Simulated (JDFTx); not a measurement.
# TiS2 (P-3m1) in JDFTx: reference runs

Reference runs on TiS2: the cell as given and a disturbed copy.

Everything below comes from runs of JDFTx 1.7.0 (patched build). Logs are shortened: lines on timing, memory, paths and dates and some standing lists are left out, and cuts for length are marked. The log counts tension as positive stress, the text compression.

**1. The crystal as given**

It takes space group P-3m1 (No. 164, trigonal). The conventional cell has a = 3.412 Å, b = 3.412 Å, c = 5.695 Å, α = 90.00°, β = 90.00°, γ = 120.00°. Ti (site symmetry -3m) is surrounded by 6 S at 2.43 Å. S (site symmetry 3m) has 3 Ti at 2.43 Å as nearest neighbours.

**2. Single point, PBE**

Input file TiS2.in:

```
lattice \
    6.4477455372    -3.2238727686     0.0000000000 \
    0.0000000000     5.5839114323     0.0000000000 \
    0.0000000000     0.0000000000    10.7619902797
coords-type Lattice
ion Ti     0.0000000000     0.0000000000     0.0000000000 1
ion S      0.6666666667     0.3333333333     0.7500000000 1
ion S      0.3333333333     0.6666666667     0.2500000000 1

ion-species pseudo/Ti.upf
ion-species pseudo/S.upf
elec-cutoff 42
elec-ex-corr gga-PBE
kpoint-folding 9 9 5
elec-smearing Fermi 0.0018374661
elec-n-bands 18
electronic-SCF nIterations 100 energyDiffThreshold 1e-08
electronic-minimize nIterations 30 energyDiffThreshold 1e-7
converge-empty-states yes
forces-output-coords Cartesian

dump-name run.$VAR
dump End Ecomponents EigStats BandEigs Kpoints Forces Stress
```

Potentials or basis: PseudoDojo-SR-PBE-0.5-standard.

The run is started by

```bash
> jdftx -c 1 -i TiS2.in -o TiS2.out
```

What it wrote:

```text
*************** JDFTx 1.7.0 (patched build) ***************

Input parsed successfully to the following command list (including defaults):
[... the input with its defaults ...]

---------- Setting up symmetries ----------

Found 24 point-group symmetries of the bravais lattice
Found 12 space-group symmetries with basis
Applied RMS atom displacement 3.0395e-10 bohrs to make symmetries exact.

---------- Initializing the Grid ----------
R =
[      6.44775     -3.22387            0  ]
[            0      5.58391            0  ]
[            0            0       10.762  ]
unit cell volume = 387.471
G =
[   0.974478   0.562615         -0  ]
[          0    1.12523          0  ]
[          0         -0   0.583831  ]
Minimum fftbox size, Smin = [  40  40  64  ]
Chosen fftbox size, S = [  40  40  64  ]

---------- Exchange Correlation functional ----------
Initalized PBE GGA exchange.
Initalized PBE GGA correlation.

---------- Setting up pseudopotentials ----------
Width of ionic core gaussian charges (only for fluid interactions / plotting) set to 0

Reading pseudopotential file 'pseudo/Ti.upf':
  'Ti' pseudopotential, 'PBE' functional
  Generated using ONCVPSP code by D. R. Hamann
  12 valence electrons, 4 orbitals, 6 projectors, 1001 radial grid points, with lMax = 2
    3S    l: 0   occupation:  2.0   eigenvalue: -2.301740
    3P    l: 1   occupation:  6.0   eigenvalue: -1.428110
    3D    l: 2   occupation:  2.0   eigenvalue: -0.156511
    4S    l: 0   occupation:  2.0   eigenvalue: -0.164159
  Core radius for overlap checks: 1.61 bohrs.

Reading pseudopotential file 'pseudo/S.upf':
  'S' pseudopotential, 'PBE' functional
  Generated using ONCVPSP code by D. R. Hamann
  6 valence electrons, 2 orbitals, 6 projectors, 1001 radial grid points, with lMax = 2
    3S    l: 0   occupation:  2.0   eigenvalue: -0.634163
    3P    l: 1   occupation:  4.0   eigenvalue: -0.257567
  Core radius for overlap checks: 1.43 bohrs.

Initialized 2 species with 3 total atoms.

Folded 1 k-points by 9x9x5 to 405 k-points.

---------- Setting up k-points, bands, fillings ----------
Reduced to 50 k-points under symmetry.
Computing the number of bands and number of electrons
Calculating initial fillings.
nElectrons:  24.000000   nBands: 18   nStates: 50

----- Setting up reduced wavefunction bases (one per k-point) -----
average nbasis = 5038.832 , ideal nbasis = 5037.406

---------- Setting up ewald sum ----------
Optimum gaussian width for ewald sums = 2.421788 bohr.
Real space sum over 1521 unit cells with max indices [  6  6  4  ]
Reciprocal space sum over 2873 terms with max indices [  6  6  8  ]

---------- Allocating electronic variables ----------
Initializing wave functions:  linear combination of atomic orbitals
Ti pseudo-atom occupations:   s ( 2 2 )  p ( 6 )  d ( 2 )
S pseudo-atom occupations:   s ( 2 )  p ( 4 )
	FillingsUpdate:  mu: +0.228006854  nElectrons: 24.000000
LCAOMinimize: Iter:   0  F: -78.6952928497409232  |grad|_K:  9.682e-03  alpha:  1.000e+00
	FillingsUpdate:  mu: +0.232917483  nElectrons: 24.000000
LCAOMinimize: Iter:   1  F: -78.7971986930228780  |grad|_K:  6.635e-03  alpha:  6.645e-02  linmin: -4.307e-01  cgtest:  8.866e-01
LCAOMinimize: Encountered beta<0, resetting CG.
[... 21 lines of inner loops ...]
LCAOMinimize: Iter:   9  F: -78.8590091102916517  |grad|_K:  3.929e-06  alpha:  5.298e-01  linmin: -1.114e-04  cgtest: -1.092e-05
	FillingsUpdate:  mu: +0.305113133  nElectrons: 24.000000
LCAOMinimize: Iter:  10  F: -78.8590091319666158  |grad|_K:  2.407e-07  alpha:  1.553e-01  linmin: -5.363e-03  cgtest:  9.179e-03
LCAOMinimize: Converged (|Delta F|<1.000000e-06 for 2 iters).

-------- Electronic minimization -----------
Will mix electronic density at each iteration.
	FillingsUpdate:  mu: +0.305113133  nElectrons: 24.000000
	FillingsUpdate:  mu: +0.293353325  nElectrons: 24.000000
SCF: Cycle:  0   F: -78.896199690137308   dF: -3.719e-02   |Residual|: 1.465e-01   |deigs|: 2.852e-02
	FillingsUpdate:  mu: +0.289275575  nElectrons: 24.000000
SCF: Cycle:  1   F: -78.959939189192824   dF: -6.374e-02   |Residual|: 7.997e-02   |deigs|: 5.579e-03
	FillingsUpdate:  mu: +0.282207950  nElectrons: 24.000000
SCF: Cycle:  2   F: -78.952300959198709   dF: +7.638e-03   |Residual|: 7.238e-02   |deigs|: 1.724e-02
	FillingsUpdate:  mu: +0.286316047  nElectrons: 24.000000
SCF: Cycle:  3   F: -78.973091206954081   dF: -2.079e-02   |Residual|: 1.986e-02   |deigs|: 9.288e-03
	FillingsUpdate:  mu: +0.287660546  nElectrons: 24.000000
SCF: Cycle:  4   F: -78.972625566880339   dF: +4.656e-04   |Residual|: 1.014e-02   |deigs|: 1.079e-03
	FillingsUpdate:  mu: +0.287589790  nElectrons: 24.000000
SCF: Cycle:  5   F: -78.973199643710274   dF: -5.741e-04   |Residual|: 2.097e-03   |deigs|: 3.468e-04
	FillingsUpdate:  mu: +0.287684940  nElectrons: 24.000000
SCF: Cycle:  6   F: -78.973212925687974   dF: -1.328e-05   |Residual|: 9.359e-04   |deigs|: 1.381e-04
	FillingsUpdate:  mu: +0.287739380  nElectrons: 24.000000
SCF: Cycle:  7   F: -78.973214164531200   dF: -1.239e-06   |Residual|: 3.363e-04   |deigs|: 6.123e-05
	FillingsUpdate:  mu: +0.287760822  nElectrons: 24.000000
SCF: Cycle:  8   F: -78.973214478376804   dF: -3.138e-07   |Residual|: 1.655e-04   |deigs|: 4.650e-05
	FillingsUpdate:  mu: +0.287760762  nElectrons: 24.000000
SCF: Cycle:  9   F: -78.973214654239214   dF: -1.759e-07   |Residual|: 9.782e-05   |deigs|: 2.381e-05
	FillingsUpdate:  mu: +0.287757583  nElectrons: 24.000000
SCF: Cycle: 10   F: -78.973214710570957   dF: -5.633e-08   |Residual|: 4.976e-05   |deigs|: 1.365e-05
	FillingsUpdate:  mu: +0.287758353  nElectrons: 24.000000
SCF: Cycle: 11   F: -78.973214726271351   dF: -1.570e-08   |Residual|: 1.068e-05   |deigs|: 1.259e-05
	FillingsUpdate:  mu: +0.287758875  nElectrons: 24.000000
SCF: Cycle: 12   F: -78.973214730138423   dF: -3.867e-09   |Residual|: 3.372e-06   |deigs|: 1.145e-05
	FillingsUpdate:  mu: +0.287758672  nElectrons: 24.000000
SCF: Cycle: 13   F: -78.973214731666658   dF: -1.528e-09   |Residual|: 2.916e-06   |deigs|: 1.269e-05
SCF: Converged (|Delta E|<1.000000e-08 for 2 iters).

Setting wave functions to eigenvectors of Hamiltonian
Converging empty states (this may take a while): |deigs|: 1.350e-04

# Stress tensor in Cartesian coordinates [Eh/a0^3]:
[ -1.51256e-06            0            0  ]
[            0 -1.51256e-06            0  ]
[            0            0 -3.60467e-05  ]

# Ionic positions in lattice coordinates:
ion Ti   0.000000000000000   0.000000000000000   0.000000000000000 1
ion S   0.666666666666667   0.333333333333333   0.750000000000000 1
ion S   0.333333333333333   0.666666666666667   0.250000000000000 1

# Forces in Cartesian coordinates:
force Ti  -0.000000000000000   0.000000000000000   0.000000000000000 1
force S  -0.000000000000000  -0.000000000000000   0.002625484886395 1
force S   0.000000000000000   0.000000000000000  -0.002625484886393 1

# Energy components:
   Eewald =      -51.0485373280017427
       EH =       23.3812747167575630
     Eloc =      -73.4877325999368480
      Enl =        3.7406567865835103
      Exc =      -14.9937085197396822
 Exc_core =        2.5317964563724482
       KE =       30.9032207380115658
-------------------------------------
     Etot =      -78.9730297499531844
       TS =        0.0001849817134808
-------------------------------------
        F =      -78.9732147316666584

IonicMinimize: Iter:   0  F: -78.973214731666658  |grad|_K:  1.238e-03
IonicMinimize: None of the convergence criteria satisfied after 0 iterations.

#--- Lowdin population analysis ---
# oxidation-state Ti +0.800
# oxidation-state S -0.326 -0.326

Dumping 'run.eigStats' ...
	eMin: -1.831058 at state 0 ( [ +0.000000 +0.000000 +0.000000 ] spin 0 )
	HOMO: +0.287023 at state 20 ( [ +0.000000 +0.444444 +0.400000 ] spin 0 )
	mu  : +0.287758
	LUMO: +0.287765 at state 1 ( [ +0.000000 +0.000000 +0.200000 ] spin 0 )
	eMax: +0.585291 at state 25 ( [ +0.111111 +0.111111 +0.400000 ] spin 0 )
	HOMO-LUMO gap: +0.000742
	Optical gap  : +0.003523 at state 0 ( [ +0.000000 +0.000000 +0.000000 ] spin 0 )
Done!
```

Wall time 4.4 min (1 thread of Arm Neoverse V2, shared host); peak memory 0.32 GiB.

What came out:

```
Free energy            : -2148.9706 eV
Pressure               : 0.4 GPa
Largest force          : 0.135 eV/Å
Band gap on the k mesh : none (metal or under the smearing width)
Loewdin charges        : Ti +0.80; S -0.33 e
```

Forces in eV/Å, atoms in the order of the input:
```
Ti   0.000  0.000  0.000
S    0.000  0.000  0.135
S    0.000  0.000 -0.135
```

Stress tensor (GPa, compression positive):
```
0.04 0.00 0.00
0.00 0.04 0.00
0.00 0.00 1.06
```

Caveat: forces may be off by hundredths of an eV/Å.

**3. Single point, PBE (atoms moved at random, drawn with an rms of 0.05 Å)**

Changes to TiS2.in since step 2:

```diff
@@ -5,5 +5,5 @@
 coords-type Lattice
-ion Ti     0.0000000000     0.0000000000     0.0000000000 1
-ion S      0.6666666667     0.3333333333     0.7500000000 1
-ion S      0.3333333333     0.6666666667     0.2500000000 1
+ion Ti     0.0177960000    -0.0027280000    -0.0002240000 1
+ion S      0.6694040000     0.3326510000     0.7494590000 1
+ion S      0.3398290000     0.6595270000     0.2555370000 1
```

Potentials or basis: PseudoDojo-SR-PBE-0.5-standard.

The run is started by

```bash
> jdftx -c 1 -i TiS2.in -o TiS2.out
```

Wall time 18 min (1 thread of Arm Neoverse V2, shared host); peak memory 1.2 GiB.

It converged, with:

```
Free energy            : -2148.9578 eV
Pressure               : -0.6 GPa
Largest force          : 0.455 eV/Å
Band gap on the k mesh : none (metal or under the smearing width)
Loewdin charges        : Ti +0.80; S -0.32, -0.33 e
```

Forces in eV/Å, atoms in the order of the input:
```
Ti  -0.063 -0.008  0.216
S    0.113 -0.047  0.233
S   -0.050  0.055 -0.449
```

Stress tensor (GPa, compression positive):
```
-0.71  0.19 -0.62
 0.19 -0.53  0.38
-0.62  0.38 -0.42
```

Levels at points of the mesh, in eV from the Fermi level:
```csv
k point,band 9,band 10,band 11,band 12,band 13,band 14,band 15,band 16
"(0.00, 0.00, 0.00)",-2.67,-0.01,0.04,0.06,0.56,0.59,0.89,3.34
```

Caveat: forces may be off by hundredths of an eV/Å.
